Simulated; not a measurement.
A plane-wave DFT run (scalar-relativistic PAW potentials unless the input names others): input and command.

```yaml
crystal:
  lattice:
    - [4.0433218704, 0.0, 0.0]
    - [0.0, 5.5942635838, 1.2144e-06]
    - [0.0, 2.7971324046, 2.8152336612]
  atoms:
    - { symbol: K, position: [0.0006714231, 0.0, 0.0] }
    - { symbol: Nb, position: [0.5147910814, 0.5, 0.0] }
    - { symbol: O, position: [0.9761545333, 0.5, 0.0] }
    - { symbol: O, position: [0.4781974616, 0.5, 0.5] }
    - { symbol: O, position: [0.4781855007, 0.0, 0.5] }
basis:
  ecutwfc: 420
kpoints:
  mp_grid: { grid: [7, 5, 9] }
hamiltonian:
  xc: pbesol
scf:
  occupations: { method: gaussian, width: 0.02 }
  convergence: { dr2_threshold: 1.0e-06 }
output:
  forces: true
  eigenvalues: true
  stress: true
```

```bash
dft run input.yaml --threads 4 --pin off --max-ram 10240MiB --backend cpu --events-out ev --progress --plain --runs-dir out
```

Abridged log:
```
Warning: the atoms were moved onto the symmetric positions of the space group found under crystal.symmetry.tolerance 1.0e-5 (fractional; ...
Warning: crystal.symmetry: narrowed to the stabiliser of the k-point mesh — unitary ops 4 → 2; excluded 2 operations that carry a point of the 7×5×9 mesh (shift [0, 0, 0]) off the mesh (the run samples exactly the mesh kpoints.mp_grid names, as under crystal.symmetry.detect: false, and its converged state has the mesh's symmetry, not the crystal's; ε∞, the Born charges and the force constants of a linear response (`dielectric:` by the response, `phonons.method: dfpt`) are averaged over those of the crystal's operations that the state keeps within a tolerance, where `mesh_tensors`, `unaveraged_ ...
Warning: scf.convergence.dr2_threshold = 1e-6 eV is looser than this run's default, which is 1e-7 eV or tighter. The error in the forces grows as the threshold's square root, so leave the key out unless less accurate forces are enough
Warning: output.stress: scf.convergence.dr2_threshold = 1e-6 eV is looser than the 5e-10 eV advised for a printed stress (1e-10 eV for each atom of the cell: 5). ...
Pseudopotentials: kind: paw
Pseudopotential: K, paw, valence charge 9, recommended cutoff 420 eV (normal)
Pseudopotential: Nb, paw, valence charge 13, recommended cutoff 420 eV (normal)
Pseudopotential: O, paw, valence charge 6, recommended cutoff 420 eV (normal)
Functional definition: PBEsol
Crystal: 5 atoms, lattice volume = 63.679 Å³
Basis set: ecut = 420 eV, 1237 PW (Γ), exchange–correlation on 60×80×54 points (8 copies of the dense FFT grid, shifted against one another)
Bands: 25, of which v1, the nominal top of the filled ones, is band 20 counted from 1 (19 counted from 0)
Symmetry: 2 space group operations
k-points: 92 of 315 (time reversal used)
Initial density: superposition of atomic densities (neutral atoms: chi_scale 0, normalization atom), corrected by the library's trained network
Initial wavefunctions: pseudopotential atomic-orbital guess
Functional: x = pbesol(κ = 0.804, μ = 0.12345679), c = pbesol(β = 0.046)
SCF iter   1: F=—  HF=-7699.357219 eV  |F-HF|=—  |Δ(HF+E_count)|=         —  Δρ=1.71e-2  dr2=1.60e-1  ethr=1.77e-3  ⟨swp⟩=6.4  Hψ=11535  notcnv=0
SCF iter   2: F=—  HF=-7699.326185 eV  |F-HF|=—  |Δ(HF+E_count)|=   3.10e-2  Δρ=5.81e-3  dr2=2.06e-2  ethr=4.00e-4  ⟨swp⟩=2.0  Hψ=4360  notcnv=0  defer=92
SCF iter   3: F=—  HF=-7699.322206 eV  |F-HF|=—  |Δ(HF+E_count)|=   3.98e-3  Δρ=1.63e-3  dr2=1.59e-3  ethr=5.15e-5  ⟨swp⟩=2.0  Hψ=3502  notcnv=0
automatic band count: iteration 3 solves 24 bands in place of 25: the levels show a gap, and the empty bands left out lie too high to hold charge; the band table lists the bands solved (type scf.n_extra_bands for more)
SCF iter   4: F=—  HF=-7699.322001 eV  |F-HF|=—  |Δ(HF+E_count)|=   2.04e-4  Δρ=4.05e-4  dr2=9.10e-5  ethr=3.97e-6  ⟨swp⟩=2.0  Hψ=4274  notcnv=0
SCF iter   5: F=—  HF=-7699.322060 eV  |F-HF|=—  |Δ(HF+E_count)|=   5.83e-5  Δρ=3.23e-4  dr2=5.56e-5  ethr=2.27e-7  ⟨swp⟩=2.0  Hψ=3553  notcnv=0
SCF iter   6: F=—  HF=-7699.322055 eV  |F-HF|=—  |Δ(HF+E_count)|=   4.95e-6  Δρ=5.01e-5  dr2=2.23e-6  ethr=1.39e-7  ⟨swp⟩=2.0  Hψ=3421  notcnv=0
SCF iter   7: F=-7699.322055 eV  HF=-7699.322055 eV  |F-HF|=1.58e-7  |Δ(HF+E_count)|=   5.97e-7  Δρ=1.83e-5  dr2=2.20e-7  ethr=2.50e-9  ⟨swp⟩=5.0  Hψ=8723  notcnv=0
SCF 1 converged in 7 iterations: F = -7699.322055 eV  dr2 = 2.20e-7
SCF converged after 7 iterations
Free energy (F): -7699.322055 eV
Harris-Foulkes:  -7699.322055 eV  (|F-HF|=1.58e-7)
Internal energy: -7699.322055 eV  (E = F + TS)
E sigma→0 (E₀):  -7699.322055 eV
Fermi energy:    9.171418 eV
--- Forces (eV/Å), atoms counted from 1 ---
  atom   1  K     -0.00057272     0.00000000     0.00000000
  atom   2  Nb     0.00266121     0.00000000     0.00000000
  atom   3  O      0.00613176     0.00000000     0.00000000
  atom   4  O     -0.00404249     0.00000000     0.00000000
  atom   5  O     -0.00424489     0.00000000     0.00000000
--- Stress (GPa, compression-positive) ---
        1.000613       0.000000       0.000000
        0.000000       1.213129      -0.000612
        0.000000      -0.000612       0.003078
  P = ⅓ Tr σ = 0.7389 GPa (7.389 kbar)
```

Apart from outputs, empty bands and the relaxation, which only the reference makes, the input differs from a reference run on usual settings in scf.convergence.dr2_threshold: not typed → 1e-06. The reference, at the same geometry, ended its own course with pressure 0.74 GPa, largest force 0.006 eV/Å, gap on the mesh 1.62 eV. This run converged in 7 SCF iterations with an energy at zero smearing within 0.01 meV/atom of the reference's, pressure 0.74 GPa, largest force 0.006 eV/Å, gap on the mesh 1.62 eV.

Time: 2.3 s on 4 threads of Intel(R) Xeon(R) 6975P-C (Granite Rapids), on a shared host, peak memory 0.53 GiB.